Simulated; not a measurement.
# LaRhGe3 (LaGe3Rh-type): bands and what follows from them, part 2 of 2

Aim: the bands of LaRhGe3 (LaGe3Rh-type) near the Fermi level, with what follows from them: the Fermi surface and transport coefficients.

DFT PBEsol, scalar-relativistic, plane waves, PAW. The steps go on from the part before.

### Step 3. States of the whole zone by energy, transport at constant relaxation time

Contents of input.yaml:

```yaml
crystal:
  lattice:
    - [-2.2160951851, 2.2160951851, 5.0506529644]
    - [2.2160951851, -2.2160951851, 5.0506529644]
    - [2.2160951851, 2.2160951851, -5.0506529644]
  atoms:
    - { symbol: Ge, position: [0.34192515, 0.84192515, 0.5] }
    - { symbol: Ge, position: [0.84192515, 0.34192515, 0.5] }
    - { symbol: Ge, position: [0.00037862, 0.00037862, 0.0] }
    - { symbol: La, position: [0.57868442, 0.57868442, 0.0] }
    - { symbol: Rh, position: [0.23887923, 0.23887923, 0.0] }
basis:
  ecutwfc: 420
  ecutrho_ratio: 4
kpoints:
  mp_grid: { grid: [10, 10, 10] }
hamiltonian:
  xc: pbesol
scf:
  occupations: { method: gaussian, width: 0.05 }
output:
  forces: true
  stress: true
  eigenvalues: true
  states_by_energy: { minimum_broadening: 0.05 }
```

Command:

```bash
$ dft run input.yaml --threads 8 --pin off --max-ram 15360MiB --backend cpu --events-out ev --progress --plain --runs-dir out
```

The log of the run:

```text
Warning: RAYON_NUM_THREADS=8 ignored (pool sized by the plan → 8); use --threads N
Engine: dft, x86_64-unknown-linux-gnu
Pseudopotentials: kind: paw
Pseudopotential: Ge, paw, valence charge 14, recommended cutoff 420 eV (normal), Ge.paw
Pseudopotential: La, paw, valence charge 11, recommended cutoff 420 eV (normal), La.paw
Pseudopotential: Rh, paw, valence charge 17, recommended cutoff 420 eV (normal), Rh.paw
Functional definition: PBEsol
  exchange = pbesol_x
  correlation = pbesol_c
Crystal: 5 atoms, lattice volume = 99.217 Å³
Basis set: ecut = 420 eV, 1961 PW (Γ), exchange–correlation on 80×80×80 points (8 copies of the dense FFT grid, shifted against one another)
Bands: 42, of which v1, the nominal top of the filled ones, is band 35 counted from 1 (34 counted from 0)
Symmetry: 8 space group operations
Space group: I4mm (ITA 107), of the structure as read, at distance tolerance 4.6e-5 Å
k-points: 102 of 1000 (time reversal used)
Non-local potential: Ge, projectors of the file, l = 0: 2, l = 1: 2, l = 2: 3, l = 3: 1
Non-local potential: La, projectors of the file, l = 0: 3, l = 1: 2, l = 2: 2, l = 3: 3
Non-local potential: Rh, projectors of the file, l = 0: 3, l = 1: 2, l = 2: 2, l = 3: 1
PAW form: soft (Blöchl's): semilocal exchange-correlation on the pseudo side does not see the compensation charge
PAW frozen core: Ge, regenerated for the run's functional, and the local potential with it (the file was generated under x = pbe(κ = 0.804, μ = 0.2195149727645171), c = pbe(β = 0.06672455060314922))
PAW frozen core: La, regenerated for the run's functional, and the local potential with it (the file was generated under x = pbe(κ = 0.804, μ = 0.2195149727645171), c = pbe(β = 0.06672455060314922))
PAW frozen core: Rh, regenerated for the run's functional, and the local potential with it (the file was generated under x = pbe(κ = 0.804, μ = 0.2195149727645171), c = pbe(β = 0.06672455060314922))
PAW one-centre angular grid: Ge, 590 points (default); XC on 64 Gauss nodes
PAW one-centre angular grid: La, 590 points (default); XC on 64 Gauss nodes
PAW one-centre angular grid: Rh, 590 points (default); XC on 64 Gauss nodes
Initial density: superposition of atomic densities (neutral atoms: chi_scale 0, normalization atom), corrected by the library's trained network
Initial wavefunctions: pseudopotential atomic-orbital guess
Functional: x = pbesol(κ = 0.804, μ = 0.12345679012345678), c = pbesol(β = 0.046)
SCF iter   1: F=—  HF=-25264.590179 eV  |F-HF|=—  |Δ(HF+E_count)|=         —  Δρ=6.88e-3  dr2=6.46e-2  ethr=1.77e-3  ⟨swp⟩=5.7  Hψ=14201  notcnv=0
preconditioner: auto → Kerker (q_TF=auto, 2.574 Å⁻¹)  [metal: Δε(μ)=0.018 eV  Ē_g=17.160 eV  σ=0.050 eV  W_gap=0.20  n_scr=32 (ndim 8)  ℏωp=28.9 eV  f_vac=0.000  D(μ)=1.83/eV (n_scr^D=10)]
SCF iter   2: F=—  HF=-25264.583518 eV  |F-HF|=—  |Δ(HF+E_count)|=   6.66e-3  Δρ=2.97e-3  dr2=1.00e-2  ethr=9.23e-5  ⟨swp⟩=2.1  Hψ=8593  notcnv=0  defer=220
SCF iter   3: F=—  HF=-25264.582766 eV  |F-HF|=—  |Δ(HF+E_count)|=   7.51e-4  Δρ=1.44e-3  dr2=1.69e-3  ethr=1.43e-5  ⟨swp⟩=2.0  Hψ=5642  notcnv=0  defer=220
SCF iter   4: F=—  HF=-25264.582716 eV  |F-HF|=—  |Δ(HF+E_count)|=   5.03e-5  Δρ=2.65e-4  dr2=1.37e-4  ethr=2.41e-6  ⟨swp⟩=2.0  Hψ=5420  notcnv=0  defer=220
SCF iter   5: F=—  HF=-25264.582676 eV  |F-HF|=—  |Δ(HF+E_count)|=   4.05e-5  Δρ=1.50e-4  dr2=2.48e-5  ethr=1.95e-7  ⟨swp⟩=2.0  Hψ=7486  notcnv=0  defer=220
SCF iter   6: F=—  HF=-25264.582674 eV  |F-HF|=—  |Δ(HF+E_count)|=   2.06e-6  Δρ=3.98e-5  dr2=2.02e-6  ethr=3.54e-8  ⟨swp⟩=2.0  Hψ=7203  notcnv=0  defer=220
SCF iter   7: F=—  HF=-25264.582673 eV  |F-HF|=—  |Δ(HF+E_count)|=   8.15e-7  Δρ=1.68e-5  dr2=4.36e-7  ethr=2.88e-9  ⟨swp⟩=2.0  Hψ=7190  notcnv=0  defer=220
SCF iter   8: F=-25264.582673 eV  HF=-25264.582673 eV  |F-HF|=1.20e-8  |Δ(HF+E_count)|=   7.21e-8  Δρ=3.89e-6  dr2=2.15e-8  ethr=1.43e-10  ⟨swp⟩=9.3  Hψ=18175  notcnv=0
SCF 1 converged in 8 iterations: F = -25264.582673 eV  dr2 = 2.15e-8
NSCF: frozen V_eff on 8 k-points
SCF converged after 8 iterations
Free energy (F): -25264.582673 eV
Harris-Foulkes:  -25264.582673 eV  (|F-HF|=1.20e-8)
Internal energy: -25264.580463 eV  (E = F + TS)
E sigma→0 (E₀):  -25264.581568 eV
Entropy (-TS):   -0.002210 eV (-0.442 meV/atom)
Fermi energy:    13.533791 eV
--- Per-component energies (eV) ---
  E_band       = -489.264380
  E_kinetic    = 1103.176006
  E_local      = -9540.720595  (includes V_loc(G=0)·N_el)
  E_nonlocal   = 1712.754829
  E_hartree    = 4066.248969
  E_xc         = -586.514061
  E_vxc        = -622.870041  (∫ρ·V_xc dr)
  E_paw        = -14789.012443  (= ΣΔE_a)
  E_vpaw       = -1274.103555  (= ΣTr[D̂ρ^β])
  E_aug_tail   = 0.001738  (compensation charges beyond the density's cutoff)
  E_ewald      = -7233.714425
  E_core_change = 3.199518  (= ΣΔE_core)
  E_smearing   = -0.002210  (= −TS)
  E_closure    = 0.000000  (closes the sum)
  Σ components = -25264.582673   (vs F -25264.582673, Δ=0.00e0)
--- Forces (eV/Å), atoms counted from 1 ---
  atom   1  Ge     0.00000000     0.00000000    -0.07210755
  atom   2  Ge    -0.00000000    -0.00000000    -0.07210755
  atom   3  Ge    -0.00000000    -0.00000000     0.06990118
  atom   4  La     0.00000000    -0.00000000     0.03201128
  atom   5  Rh    -0.00000000     0.00000000     0.04232731
  max |Σ_I F_I| component: 2.47e-5 eV/Å
--- Stress (GPa, compression-positive) ---
       -2.426474      -0.000000      -0.000000
       -0.000000      -2.426474       0.000000
       -0.000000      -0.000000      -2.585851
  P = ⅓ Tr σ = -2.4796 GPa (-24.796 kbar)
--- Band table (eV; the first three rows and the last of 102) ---
  k-point 0: bands = ["-64.9177", "-32.8841", "-32.8841", "-32.8711", "-19.1767", "-11.0623", "-11.0524", "-11.0300", "-11.0300", "-11.0215", "-10.9471", "-10.9459", "-10.9333", "-10.9297", "-10.9297", "-10.8891", "-10.8582", "-10.8480", "-10.8335", "-10.8335", "-3.0143", "-2.8513", "-2.8513", "1.6857", "6.3069", "6.4107", "8.9163", "8.9163", "10.1209", "10.4459", "10.9172", "11.0793", "12.0308", "12.0308", "13.6478", "13.6478", "14.4282", "14.8342", "15.4287", "15.4515", "15.4515", "15.5926"]
  k-point 1: bands = ["-64.9177", "-32.8843", "-32.8843", "-32.8710", "-19.1746", "-11.0614", "-11.0474", "-11.0303", "-11.0282", "-11.0234", "-10.9511", "-10.9452", "-10.9335", "-10.9323", "-10.9292", "-10.8881", "-10.8586", "-10.8494", "-10.8338", "-10.8333", "-3.0094", "-2.8836", "-2.8710", "1.8598", "6.1207", "6.3089", "8.7234", "9.0491", "10.3211", "10.7926", "10.8076", "11.0088", "12.1235", "12.2296", "12.7291", "13.2587", "14.8564", "15.0167", "15.4261", "15.4273", "15.4577", "15.6058"]
  k-point 2: bands = ["-64.9176", "-32.8847", "-32.8846", "-32.8708", "-19.1694", "-11.0592", "-11.0340", "-11.0330", "-11.0265", "-11.0243", "-10.9649", "-10.9427", "-10.9395", "-10.9304", "-10.9271", "-10.8860", "-10.8588", "-10.8523", "-10.8354", "-10.8335", "-3.0044", "-2.9467", "-2.9221", "2.3357", "5.5629", "6.2144", "8.5687", "9.3233", "10.2640", "10.5175", "10.9172", "11.3405", "11.7679", "12.1458", "12.5403", "13.3284", "15.0081", "15.2634", "15.3698", "15.4349", "15.4769", "15.6143"]
  k-point 101: bands = ["-64.9177", "-32.8841", "-32.8841", "-32.8711", "-19.1752", "-11.0632", "-11.0521", "-11.0302", "-11.0302", "-11.0212", "-10.9459", "-10.9439", "-10.9350", "-10.9296", "-10.9296", "-10.8894", "-10.8573", "-10.8493", "-10.8330", "-10.8330", "-3.1513", "-2.8597", "-2.8597", "2.4307", "5.2353", "6.2061", "9.3618", "9.3618", "9.3960", "10.9548", "11.2012", "11.2012", "11.3956", "13.3506", "14.4441", "14.4441", "14.5606", "14.8752", "15.2334", "15.4071", "15.4815", "15.4815"]
```

It took 14 min on 8 threads of AMD EPYC (Zen 3), shared host; peak memory 2.3 GiB.

In short: volume 19.843 Å³/atom, pressure -2.48 GPa, a metal on this mesh.

A script then sums the file of states by energy over Fermi windows, for rigid-band transport at a constant relaxation time τ. Negative carriers are holes, and the chemical potential counts from the run's Fermi level:

```tsv
T (K)	electrons added (10¹⁹ cm⁻³)	chemical potential (eV)	σ/τ xx (10²⁰/Ω m s)	Seebeck xx (μV/K)	Seebeck zz (μV/K)	Lorenz xx (10⁻⁸ V²/K²)
600	0	-0.015	3.04	-4	12	2.46
600	1	-0.014	3.04	-4	12	2.46
600	-1	-0.015	3.04	-4	12	2.46
600	10	-0.009	3.05	-4	12	2.46
600	-10	-0.021	3.04	-4	12	2.46
600	100	0.044	3.09	-5	12	2.48
600	-100	-0.073	2.99	-4	11	2.46
900	0	-0.016	3.05	-7	18	2.51
900	1	-0.015	3.05	-7	18	2.51
900	-1	-0.016	3.05	-7	18	2.51
900	10	-0.010	3.06	-7	18	2.51
900	-10	-0.022	3.05	-7	17	2.51
900	100	0.042	3.11	-9	19	2.53
900	-100	-0.074	3	-7	17	2.50
```

### Step 4. Results

What follows sums up all 2 parts.

| quantity | value |
| --- | --- |
| Fermi-surface area, spins summed | 15.14 Å⁻² |
| resistivity × mean free path, xx and zz | 2.20, 1.74 × 10⁻¹⁵ Ω m² |
| largest S²σ/τ along x | at 900 K with 100 × 10¹⁹ cm⁻³ electrons, S = -9 μV/K |

**Reading.** On the fine mesh the Fermi surface has sheets from 3 bands. Among the cases computed, S²σ/τ along x is largest at 900 K for electron doping of 100 × 10¹⁹ cm⁻³. That is the edge of the range tried, not a located peak.
